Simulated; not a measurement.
**SnS: stress in a strained cell**

Aim: deform SnS (equal xx and yy strain of +2 %) and compute stress, forces and field gradients with LAPW, PAW and all-electron datasets made for the crystal.

Method: DFT PBE, scalar-relativistic.

## (1) The structure to begin with

It takes space group Fm-3m (No. 225, cubic). The conventional cell has a = 5.800 Å, b = 5.800 Å, c = 5.800 Å, α = 90.00°, β = 90.00°, γ = 90.00°. Sn (site symmetry m-3m) has 6 S at 2.90 Å as nearest neighbours. Around S (site symmetry m-3m) lie 6 Sn at 2.90 Å.

As a file:

```xyz
2
Lattice="0.0000 2.9000 2.9000 2.9000 0.0000 2.9000 2.9000 2.9000 0.0000" Properties=species:S:1:pos:R:3 pbc="T T T"
Sn    2.9000    2.9000    2.9000
S     0.0000    0.0000    0.0000
```

Atoms are numbered in the order of the input: Sn1, S2.

## (2) After the deformation

Space group Fm-3m before, I4/mmm after.

## (3) LAPW, all electrons

Contents of input.yaml:

```yaml
crystal:
  lattice:
    - [0.0, 2.958, 2.9]
    - [2.958, 0.0, 2.9]
    - [2.958, 2.958, 0.0]
  atoms:
    - { symbol: Sn, position: [0.5, 0.5, 0.5] }
    - { symbol: S, position: [0.0, 0.0, 0.0] }
kpoints:
  mp_grid: { grid: [9, 9, 9] }
  band_path:
    path:
      - [0.0, 0.0, 0.0]
      - [0.0, 0.5, 0.5]
      - [0.25, 0.75, 0.5]
      - [0.0, 0.5, 0.0]
      - [0.0, 0.0, 0.0]
      - [0.5, 0.5, 0.0]
      - [0.38005, 0.61995, 0.0]
      - [-0.38005, 0.38005, 0.0]
      - [0.0, 0.0, 0.0]
    npoints: 5
scf:
  occupations: { method: fermi_dirac, width: 0.03 }
hamiltonian:
  xc: pbe
  pseudopotentials: { kind: all_electron, lapw: { basis_error: 0.0005 } }
output:
  forces: true
  stress: true
  eigenvalues: true
```

The run is started by

```
$ dft run input.yaml --threads 1 --pin off --max-ram 3072MiB --backend cpu --events-out ev --progress --plain --runs-dir out
```

## (4) PAW with frozen cores

Contents of input.yaml:

```yaml
crystal:
  lattice:
    - [0.0, 2.958, 2.9]
    - [2.958, 0.0, 2.9]
    - [2.958, 2.958, 0.0]
  atoms:
    - { symbol: Sn, position: [0.5, 0.5, 0.5] }
    - { symbol: S, position: [0.0, 0.0, 0.0] }
kpoints:
  mp_grid: { grid: [9, 9, 9] }
scf:
  occupations: { method: fermi_dirac, width: 0.03 }
hamiltonian:
  xc: pbe
  pseudopotentials: { kind: paw }
output:
  forces: true
  stress: true
  eigenvalues: true
  efg: { contact_densities: true }
```

## (5) All-electron PAW on datasets made for the crystal

input.yaml, as its differences from that of step 4:

```diff
@@ -14,3 +14,3 @@
   xc: pbe
-  pseudopotentials: { kind: paw }
+  pseudopotentials: { kind: all_electron, datasets: crystal }
 output:
```

(Steps that only read results are left out.)

What does the calculation give? Wanted: pressure; largest shear or deviatoric stress.

**Answer**, as computed:

```
                                 quantity                                              value
                                 pressure  LAPW -0.71, PAW -0.71, crystal datasets -0.71 GPa
largest shear or deviatoric stress (LAPW)                                           1.45 GPa
```

**Reading.** The largest part of the stress beyond the pressure is 1.45 GPa in size, in the zz component; the atoms are carried along and not relaxed. No run of the undeformed cell stands beside it, so the pressure holds what the given cell had before the change. PAW: stress within 0.01 GPa of LAPW. Crystal datasets: stress within 0.01 GPa of LAPW.

Timing: 3 timed runs behind this (inputs of 2 atoms) needed 6.9 to 21 s of wall time each, on one thread of AMD EPYC 7R43 (Zen 3). The hosts were shared with other jobs. The program was a development build.
